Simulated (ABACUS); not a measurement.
# ZnS (F-43m) in ABACUS: notebook, part 3 of 3

ABACUS 3.10.1. The steps go on from the part before.

**4. Single point, revTPSS**

File INPUT:

```
INPUT_PARAMETERS
suffix              ZnS
calculation         scf
basis_type          pw
pseudo_dir          ./
symmetry            1
dft_functional      MGGA_X_REVTPSS+MGGA_C_REVTPSS
ecutwfc             97
pseudo_rcut         10
nspin               1
nbands              23
ks_solver           dav
smearing_method     fd
smearing_sigma      0.00367493
scf_thr             1e-08
scf_nmax            100
mixing_type         broyden
mixing_beta         0.7
cal_force           1
cal_stress          1
mixing_tau          1
out_chg             1
out_pot             2
out_elf             1
```

File STRU:

```
ATOMIC_SPECIES
Zn 65.3800 Zn_ONCV_PBE-1.2.upf
S 32.0600 S_ONCV_PBE-1.2.upf

LATTICE_CONSTANT
1.8897261246

LATTICE_VECTORS
0.0000000000 2.7020000000 2.7020000000
2.7020000000 0.0000000000 2.7020000000
2.7020000000 2.7020000000 0.0000000000

ATOMIC_POSITIONS
Direct

Zn
0.0
1
0.7500000000 0.7500000000 0.7500000000 1 1 1

S
0.0
1
0.0000000000 0.0000000000 0.0000000000 1 1 1
```

File KPT:

```
K_POINTS
0
Gamma
6 6 6 0 0 0
```

Potentials or basis: SG15 ONCV 1.2 PBE, plane waves.

On the command line:

```console
$ OMP_NUM_THREADS=1 mpirun -np 4 abacus > log
```

running log:

```text
ABACUS v3.10.1

               Atomic-orbital Based Ab-initio Computation at UStc

 ------------------------------------------------------------------------------------

 READING GENERAL INFORMATION
                           global_out_dir = OUT.ZnS/
                           global_in_card = INPUT
                               pseudo_dir = ./
                              orbital_dir =
                                    DSIZE = 4
                                    GSIZE = 1
[... 5 lines left out ...]

 READING ATOM TYPE 1
                               atom label = Zn
                      L=0, number of zeta = 1
                      L=1, number of zeta = 1
                      L=2, number of zeta = 1
             number of atom for this type = 1

 READING ATOM TYPE 2
                               atom label = S
                      L=0, number of zeta = 1
                      L=1, number of zeta = 1
                      L=2, number of zeta = 1
             number of atom for this type = 1

                        TOTAL ATOM NUMBER = 2
DIRECT COORDINATES
    atom                   x                   y                   z     mag                  vx                  vy                  vz
taud_Zn1            0.7500000000        0.7500000000        0.7500000000  0.0000        0.0000000000        0.0000000000        0.0000000000
taud_S1            0.0000000000        0.0000000000        0.0000000000  0.0000        0.0000000000        0.0000000000        0.0000000000

                          Volume (Bohr^3) = 266.246
                             Volume (A^3) = 39.4535

 Lattice vectors: (Cartesian coordinate: in unit of a_0)
                   +0              +2.702              +2.702
               +2.702                  +0              +2.702
               +2.702              +2.702                  +0
 Reciprocal vectors: (Cartesian coordinate: in unit of 2 pi/a_0)
            -0.185048           +0.185048           +0.185048
            +0.185048           -0.185048           +0.185048
            +0.185048           +0.185048           -0.185048
 The esolver type has been set to : ksdft_pw

                PAO radial cut off (Bohr) = 10

 Read in pseudopotential file is Zn_ONCV_PBE-1.2.upf
                     pseudopotential type = NC
          exchange-correlation functional = PBE
                 nonlocal core correction = 0
                        valence electrons = 20
                                     lmax = 2
                           number of zeta = 0
                     number of projectors = 6
                           L of projector = 0
                           L of projector = 0
                           L of projector = 1
                           L of projector = 1
                           L of projector = 2
                           L of projector = 2
 XC functional updated to : MGGA_X_REVTPSS+MGGA_C_REVTPSS
          exchange-correlation functional = MGGA_X_REVTPSS+MGGA_C_REVTPSS
                PAO radial cut off (Bohr) = 10

 Read in pseudopotential file is S_ONCV_PBE-1.2.upf
                     pseudopotential type = NC
          exchange-correlation functional = PBE
                 nonlocal core correction = 0
                        valence electrons = 6
                                     lmax = 1
                           number of zeta = 0
                     number of projectors = 4
                           L of projector = 0
                           L of projector = 0
                           L of projector = 1
                           L of projector = 1
 XC functional updated to : MGGA_X_REVTPSS+MGGA_C_REVTPSS
          exchange-correlation functional = MGGA_X_REVTPSS+MGGA_C_REVTPSS
     initial pseudo atomic orbital number = 0

 SETUP THE ELECTRONS NUMBER
            electron number of element Zn = 20
      total electron number of element Zn = 20
             electron number of element S = 6
       total electron number of element S = 6
            AUTOSET number of electrons:  = 26
                           occupied bands = 13
                                   NBANDS = 23
                                   NLOCAL = 18

[... 99 lines left out ...]
K-POINTS REDUCTION ACCORDING TO SYMMETRY
     IBZ    DIRECT_X    DIRECT_Y    DIRECT_Z  WEIGHT  ibz2bz
       1  0.00000000  0.00000000  0.00000000  0.0046       0
       2  0.16666667  0.16666667  0.16666667  0.0370       1
       3  0.33333333  0.33333333  0.33333333  0.0370       2
       4  0.50000000  0.50000000  0.50000000  0.0185       3
       5  0.16666667  0.16666667  0.00000000  0.0278       7
       6  0.33333333  0.33333333  0.16666667  0.1111       8
[... 8 lines left out ...]
      15  0.50000000  0.33333333 -0.33333333  0.1111      52
      16  0.50000000  0.33333333 -0.16666667  0.0556      58

                               nkstot now = 16
[... K-POINTS DIRECT COORDINATES: 16 rows ...]

           k-point number in this process = 16
       minimum distributed K point number = 16
[... stars of the k points ...]

[... K-POINTS CARTESIAN COORDINATES: 16 rows ...]

[... K-POINTS DIRECT COORDINATES: 16 rows ...]

 SETUP PLANE WAVES FOR WAVE FUNCTIONS
     energy cutoff for wavefunc (unit:Ry) = 97
              fft grid for wave functions = [ 45, 45, 45 ]
                    number of plane waves = 5329
                         number of sticks = 409

 PARALLEL PW FOR WAVE FUNCTIONS
     PROC   COLUMNS(POT)             PW
        1            102           1332
        2            102           1332
        3            102           1332
        4            103           1333
 --------------- sum -------------------
        4            409           5329

 SETUP NONLOCAL PSEUDOPOTENTIALS IN PLANE WAVE BASIS
 Zn non-local projectors:
 projector 1 L=0
 projector 2 L=0
 projector 3 L=1
 projector 4 L=1
 projector 5 L=2
 projector 6 L=2
 S non-local projectors:
 projector 1 L=0
 projector 2 L=0
 projector 3 L=1
 projector 4 L=1
      TOTAL NUMBER OF NONLOCAL PROJECTORS = 26

 Init Non-Local PseudoPotential table :
 Init Non-Local-Pseudopotential done.

                                     npwx = 1071

 -------------------------------------------
 SELF-CONSISTENT
 -------------------------------------------
                                 init_chg = atomic

 PW ALGORITHM --------------- ION=   1  ELEC=   1--------------------------------
 Notice: Threshold on eigenvalues was too large.
 hsover_error=0.26 > DRHO=0.136912
 Origin diag ethr = 0.01
 New diag ethr = 0.000526585

 Density error is 0.121205614853
                          Error Threshold = 0.000526584715956
----------------------------------------------------------
     Energy           Rydberg                 eV
----------------------------------------------------------
 E_KohnSham     -420.3673487262      -5719.3911958289
 E_Harris       -425.0848522408      -5783.5761239636
 E_Fermi        0.6300539114         8.5723232424
----------------------------------------------------------
[... 87 lines left out ...]
 Density error is 3.76739971425e-10
                          Error Threshold = 4.47816909944e-11
----------------------------------------------------------
     Energy           Rydberg                 eV
----------------------------------------------------------
 E_KohnSham     -420.4671874176      -5720.7495709133
 E_KS(sigma->0) -420.4671874176      -5720.7495709133
 E_Harris       -420.4669410256      -5720.7462185779
 E_band         -46.4919115914       -632.5549085551
 E_one_elec     -337.7196529158      -4594.9116062368
 E_Hartree      172.4103880852       2345.7636723506
 E_xc           -40.5626097827       -551.8826187949
 E_Ewald        -214.5953128044      -2919.7190182322
 E_entropy(-TS) -0.0000000000        -0.0000000000
 E_descf        0.0000000000         0.0000000000
 E_exx          0.0000000000         0.0000000000
 E_Fermi        0.6405055982         8.7145257362
----------------------------------------------------------

 charge density convergence is achieved
 final etot is -5720.7495709 eV
 EFERMI = 8.7145257362 eV
The vacuum level is 10.802107688 eV

 STATE ENERGY(eV) AND OCCUPATIONS    NSPIN == 1
 1/16 kpoint (Cartesian) = 0.0000 0.0000 0.0000 (1065 pws)
       1       -117.874     0.00925926
       2       -71.9443     0.00925926
       3       -71.9443     0.00925926
       4       -71.9443     0.00925926
       5       -5.93289     0.00925926
       6        1.13650     0.00925926
[... 140 lines left out ...]
      22        25.6405        0.00000
      23        26.2633        0.00000

[... levels at 10 further k points ...]

------------------------------------------------------------------------------------------
 TOTAL-FORCE (eV/Angstrom)
------------------------------------------------------------------------------------------
                       Zn1         0.0000000000         0.0000000000         0.0000000000
                        S1         0.0000000000         0.0000000000         0.0000000000
------------------------------------------------------------------------------------------

----------------------------------------------------------------
 TOTAL-STRESS (KBAR)
----------------------------------------------------------------
        11.9732886180         0.0000000000         0.0000000000
         0.0000000000        11.9732886180        -0.0000000000
         0.0000000000        -0.0000000000        11.9732886180
----------------------------------------------------------------
 TOTAL-PRESSURE: 11.973289 KBAR

 --------------------------------------------
 !FINAL_ETOT_IS -5720.7495709133236232 eV
 --------------------------------------------
```

Hardware: 4 MPI ranks of Intel Xeon Platinum 8488C (Sapphire Rapids), shared host.

Results:

```
Free energy            : -5720.7496 eV
Pressure               : 1.2 GPa
Band gap on the k mesh : 2.24 eV, direct
```

Caveat: the potentials were made for another functional, which shifts forces and pressure.

**5. Single point, AM05**

File run_abacus.py:

```python
"""ABACUS run from a structure file: ASE reads it, the script writes STRU, KPT and INPUT."""
import re
import subprocess
from ase.io import read
from ase.units import Bohr

atoms = read("ZnS.xyz")
atoms = atoms[(-atoms.numbers).argsort(kind="stable")]  # ABACUS lists atoms element by element
pseudo = {'Zn': 'zn_pbe_v1.uspp.F.UPF', 'S': 's_pbe_v1.4.uspp.F.UPF'}
orbital = {}
magmoms = None
kmesh = [7, 7, 7]
params = {
    'suffix': 'ZnS',
    'calculation': 'scf',
    'basis_type': 'pw',
    'pseudo_dir': './',
    'symmetry': 1,
    'dft_functional': 'GGA_X_AM05+GGA_C_AM05',
    'ecutwfc': 40,
    'pseudo_rcut': 10,
    'nspin': 1,
    'nbands': 23,
    'ks_solver': 'dav',
    'smearing_method': 'fd',
    'smearing_sigma': 0.00367493,
    'scf_thr': 1e-08,
    'scf_nmax': 100,
    'mixing_type': 'broyden',
    'mixing_beta': 0.7,
    'cal_force': 1,
    'cal_stress': 1,
    'ecutrho': 320,
    'out_chg': 1,
    'kpar': 4,
}

symbols = atoms.get_chemical_symbols()
elements = list(dict.fromkeys(symbols))
lines = ["ATOMIC_SPECIES"] + [f"{e} {atoms.get_masses()[symbols.index(e)]:.4f} {pseudo[e]}" for e in elements]
if orbital:
    lines += ["", "NUMERICAL_ORBITAL"] + [orbital[e] for e in elements]
lines += ["", "LATTICE_CONSTANT", f"{1 / Bohr:.10f}", "", "LATTICE_VECTORS"]
lines += [" ".join(f"{x:.10f}" for x in v) for v in atoms.cell]
lines += ["", "ATOMIC_POSITIONS", "Direct"]
for e in elements:
    lines += ["", e, "0.0", str(symbols.count(e))]
    for i, p in enumerate(atoms.get_scaled_positions(wrap=False)):
        if symbols[i] == e:
            mag = "" if magmoms is None else " mag " + " ".join(str(x) for x in (magmoms[i] if isinstance(magmoms[i], list) else [magmoms[i]]))
            lines.append(" ".join(f"{x:.10f}" for x in p) + " 1 1 1" + mag)
open("STRU", "w").write("\n".join(lines) + "\n")
open("KPT", "w").write("K_POINTS\n0\nGamma\n%d %d %d 0 0 0\n" % tuple(kmesh))
open("INPUT", "w").write("INPUT_PARAMETERS\n" + "".join(f"{k:<20s}{v}\n" for k, v in params.items()))

done = subprocess.run(['mpirun', '-np', '4', 'abacus'])
if done.returncode:
    raise SystemExit(done.returncode)
log = open("OUT.ZnS/running_scf.log").read()
print("final energy (eV):", re.findall(r"FINAL_ETOT_IS (\S+)", log))
```

File ZnS.xyz:

```xyz
2
Lattice="0.0000000000 2.7020000000 2.7020000000 2.7020000000 0.0000000000 2.7020000000 2.7020000000 2.7020000000 0.0000000000" Properties=species:S:1:pos:R:3 pbc="T T T"
Zn     4.0530000000      4.0530000000      4.0530000000
S      0.0000000000      0.0000000000      0.0000000000
```

Potentials or basis: GBRV ultrasoft 1.5 PBE, plane waves.

On the command line:

```console
$ OMP_NUM_THREADS=1 python run_abacus.py > log
```

It converged, with:

* Free energy: -6598.2924 eV
* Pressure: -1.4 GPa
* Band gap on the k mesh: 2.02 eV, direct

Levels at points of the mesh, in eV from the valence-band top:
```tsv
k point	band 9	band 10	band 11	band 12	band 13	band 14	band 15	band 16	band 17	band 18
(0.00, 0.00, 0.00)	-5.86	-5.86	0.00	0.00	0.00	2.02	6.28	6.28	6.28	11.58
```

Caveat: the potentials were made for another functional, which shifts forces and pressure.

**6. Relaxation of cell and atoms, AM05**

File run_abacus.py:

```python
"""Relaxation by an ASE optimiser with ABACUS as a small file-based calculator."""
import re
import subprocess
import numpy as np
from ase.calculators.calculator import Calculator, all_changes
from ase.filters import FrechetCellFilter
from ase.io import read
from ase.optimize import FIRE
from ase.stress import full_3x3_to_voigt_6_stress
from ase.units import Bohr, GPa

atoms = read("POSCAR")
atoms = atoms[(-atoms.numbers).argsort(kind="stable")]  # ABACUS lists atoms element by element
pseudo = {'Zn': 'zn_pbe_v1.uspp.F.UPF', 'S': 's_pbe_v1.4.uspp.F.UPF'}
orbital = {}
magmoms = None
kmesh = [7, 7, 7]
params = {
    'suffix': 'ZnS',
    'calculation': 'scf',
    'basis_type': 'pw',
    'pseudo_dir': './',
    'symmetry': 1,
    'dft_functional': 'GGA_X_AM05+GGA_C_AM05',
    'ecutwfc': 40,
    'pseudo_rcut': 10,
    'nspin': 1,
    'nbands': 17,
    'ks_solver': 'dav',
    'smearing_method': 'fd',
    'smearing_sigma': 0.00367493,
    'scf_thr': 1e-08,
    'scf_nmax': 100,
    'mixing_type': 'broyden',
    'mixing_beta': 0.7,
    'cal_force': 1,
    'cal_stress': 1,
    'ecutrho': 320,
    'kpar': 4,
}

def write_input(atoms):
    symbols = atoms.get_chemical_symbols()
    elements = list(dict.fromkeys(symbols))
    lines = ["ATOMIC_SPECIES"] + [f"{e} {atoms.get_masses()[symbols.index(e)]:.4f} {pseudo[e]}" for e in elements]
    if orbital:
        lines += ["", "NUMERICAL_ORBITAL"] + [orbital[e] for e in elements]
    lines += ["", "LATTICE_CONSTANT", f"{1 / Bohr:.10f}", "", "LATTICE_VECTORS"]
    lines += [" ".join(f"{x:.10f}" for x in v) for v in atoms.cell]
    lines += ["", "ATOMIC_POSITIONS", "Direct"]
    for e in elements:
        lines += ["", e, "0.0", str(symbols.count(e))]
        for i, p in enumerate(atoms.get_scaled_positions(wrap=False)):
            if symbols[i] == e:
                mag = "" if magmoms is None else " mag " + " ".join(str(x) for x in (magmoms[i] if isinstance(magmoms[i], list) else [magmoms[i]]))
                lines.append(" ".join(f"{x:.10f}" for x in p) + " 1 1 1" + mag)
    open("STRU", "w").write("\n".join(lines) + "\n")
    open("KPT", "w").write("K_POINTS\n0\nGamma\n%d %d %d 0 0 0\n" % tuple(kmesh))
    open("INPUT", "w").write("INPUT_PARAMETERS\n" + "".join(f"{k:<20s}{v}\n" for k, v in params.items()))

class Abacus(Calculator):
    implemented_properties = ["energy", "free_energy", "forces", "stress"]

    def calculate(self, atoms=None, properties=("energy",), system_changes=all_changes):
        super().calculate(atoms, properties, system_changes)
        write_input(self.atoms)
        subprocess.run(['mpirun', '-np', '4', 'abacus'], check=True)
        log = open("OUT.ZnS/running_scf.log").read()
        if "charge density convergence is achieved" not in log:
            raise RuntimeError("SCF not converged")
        rows = lambda title, n: np.array([l.split()[-3:] for l in log.split(title)[-1].split("\n")[2:2 + n]], float)
        energy = float(re.findall(r"FINAL_ETOT_IS (\S+)", log)[-1])
        stress = -rows("TOTAL-STRESS", 3) / 10 * GPa  # ABACUS prints kbar, compression positive
        self.results = dict(energy=energy, free_energy=energy, forces=rows("TOTAL-FORCE", len(self.atoms)), stress=full_3x3_to_voigt_6_stress(stress))

atoms.calc = Abacus()
opt = FIRE(FrechetCellFilter(atoms), logfile="opt.log", trajectory="relax.traj")
print("optimiser converged:", opt.run(fmax=0.03, steps=60))
```

File POSCAR:

```
ZnS
1.0
    0.0000000000      2.7020000000      2.7020000000
    2.7020000000      0.0000000000      2.7020000000
    2.7020000000      2.7020000000      0.0000000000
Zn S
1 1
Direct
    0.7500000000      0.7500000000      0.7500000000
    0.0000000000      0.0000000000      0.0000000000
```

Potentials or basis: GBRV ultrasoft 1.5 PBE, plane waves.

On the command line:

```console
$ OMP_NUM_THREADS=1 python run_abacus.py > log
```

Hardware: 4 MPI ranks of Intel Xeon 6975P-C (Granite Rapids), shared host.

The run converged. Its results:

* Free energy: -6598.2959 eV
* Relaxed volume: 19.32 Å³/atom
* Relaxed cell: a = 3.795 Å, b = 3.795 Å, c = 3.795 Å, α = 60.00°, β = 60.00°, γ = 60.00°
* Space group after relaxing (to 0.05 Å): F-43m (No. 216)
* Energy gained by relaxing: 1.8 meV/atom
* Ionic steps: 5
* Pressure after relaxing: 0.1 GPa
* Band gap on the k mesh: 2.11 eV, direct

The path:
```tsv
step	energy change (eV)	largest force (eV/Å)	pressure (GPa)	volume (Å³)
1	0.0000	0.0000	-1.40	39.45
2	-0.0009	0.0000	-1.22	39.35
3	-0.0021	0.0000	-0.87	39.16
4	-0.0032	0.0000	-0.42	38.91
5	-0.0035	0.0000	0.12	38.63
```

Final structure:
```
CELL_PARAMETERS angstrom
0.00000 2.68314 2.68314
2.68314 0.00000 2.68314
2.68314 2.68314 0.00000
ATOMIC_POSITIONS crystal
Zn 0.75000 0.75000 0.75000
S 0.00000 0.00000 0.00000
```

Levels at points of the mesh, in eV from the valence-band top:
```tsv
k point	band 9	band 10	band 11	band 12	band 13	band 14	band 15
(0.00, 0.00, 0.00)	-5.92	-5.92	0.00	0.00	0.00	2.11	6.26
```

Caveat: the potentials were made for another functional, which shifts forces and pressure. A hybrid or GW would open this gap; AM05 tends to underestimate it.

**7. Overview**

```csv
task,level,potentials or basis,cell,k mesh,cutoff (eV),max steps of the relaxation,force threshold,optimiser,stress threshold,max steps,gap on the mesh (eV),pressure (GPa)
single point,HLE16,"SPMS ONCV 1.0 PBE, plane waves",as given,7 × 7 × 7,1143,-,-,-,-,-,3.76,-
relaxation of cell and atoms,HLE16,"SPMS ONCV 1.0 PBE, plane waves",relaxed,7 × 7 × 7,1143,60,0.02 eV/Å,cg,1 kbar,-,3.99,-
single point,revTPSS,"SG15 ONCV 1.2 PBE, plane waves",as given,6 × 6 × 6,1320,-,-,-,-,-,2.24,1.2
single point,AM05,"GBRV ultrasoft 1.5 PBE, plane waves",as given,7 × 7 × 7,544,-,-,-,-,-,2.02,-1.4
relaxation of cell and atoms,AM05,"GBRV ultrasoft 1.5 PBE, plane waves",relaxed,7 × 7 × 7,544,-,0.03 eV/Å,ASE FIRE,-,60,2.11,0.1
```

Alike in all rows: no spin polarisation; smearing fermi-dirac 0.05 eV.

Caveats: the potentials were made for another functional, which shifts forces and pressure; the local potential of these files has a noisy tail that shifts the pressure, which isn't listed (some runs); the potentials were made for a functional far from this one (some runs).

Total energies depend on the potentials used, so only differences within one code and one set of settings carry meaning.

**8. Comparison with measurements**

Step 4. Against the measured gap of ZnS, 3.85 eV (direct; 19 K; quoted in “Electronic, vibrational, and thermodynamic properties of ZnS (zincblende and rocksalt structure)”, 2009, arxiv:0911.5022), the calculated 2.24 eV is off by -1.61 eV. The value is that of revTPSS, without temperature or zero-point motion.

Step 5. Against the measured gap of ZnS, 3.85 eV (direct; 19 K; quoted in “Electronic, vibrational, and thermodynamic properties of ZnS (zincblende and rocksalt structure)”, 2009, arxiv:0911.5022), the calculated 2.02 eV is off by -1.83 eV. The value is that of AM05, without temperature or zero-point motion. Semilocal functionals fall short of measured gaps as a rule.
